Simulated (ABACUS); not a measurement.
Runs of ABACUS 3.10.1 on Ge. It takes space group Fd-3m (No. 227, cubic). Conventional cell: a = 5.658 Å, b = 5.658 Å, c = 5.658 Å, α = 90.00°, β = 90.00°, γ = 90.00°. Ge (site symmetry -43m) is surrounded by 4 Ge at 2.45 Å. 

```tsv
task	level	potentials or basis	cell	k mesh	cutoff (eV)	orbital files	path	points for each segment of the path	SCF threshold on the density	eigensolver	mesh quality	gap on the mesh (eV)	pressure (GPa)	relaxed volume (Å³/atom)
relaxation of cell and atoms	TASK	SG15 ONCV 1.2 PBE, plane waves	relaxed	5 × 5 × 5	1238	-	-	-	1e-08	dav	coarse	none	0.0	126.87
relaxation of cell and atoms	r2SCAN	SG15 ONCV 1.2 PBE, plane waves	relaxed	5 × 5 × 5	1238	-	-	-	1e-08	dav	coarse	none	-0.1	(a)
single point	r2SCAN	SG15 ONCV 1.2 PBE, plane waves	as given	5 × 5 × 5	1238	-	-	-	1e-08	dav	coarse	none	-1.1	-
single point	TASK	SG15 ONCV 1.2 PBE, plane waves	as given	5 × 5 × 5	1238	-	-	-	1e-08	dav	coarse	none	332.2	-
```

Alike in all rows: no spin polarisation; smearing fermi-dirac 0.05 eV.

**Question.** Estimate the missing entries.

**Answer.** (a) 22.23.

Caveats: all runs use coarse meshes; the potentials were made for another functional, which shifts forces and pressure; this crystal is a semiconductor, whose small gap the functional closes, so the metal is an error of the method (some runs); the volume moved by over 15 % (some runs); the volume moved by +460 % from the deposited cell, more than functionals usually miss (some runs); the pressure on the cell as given is tens of GPa (some runs).

A k mesh can miss the band edges, and the runs leave out spin-orbit coupling on Ge.

A gap of «none» marks a metal or a gap under the smearing width.

Runs at the PBE level aren't shown here.

Wall times with 2 atoms in the input: TASK band structure, 18 s; r2SCAN band structure, 31 s; r2SCAN cell relaxation, 70 s; TASK cell relaxation, 2.3 min. They ran on 4 MPI ranks of Intel Xeon 6975P-C (Granite Rapids) or Intel Xeon Platinum 8259CL (Skylake/Cascade Lake). Launch command of the longest: `OMP_NUM_THREADS=1 mpirun -np 4 abacus > log`. This isn't a like-for-like benchmark. The hosts were shared, so the times are rough.
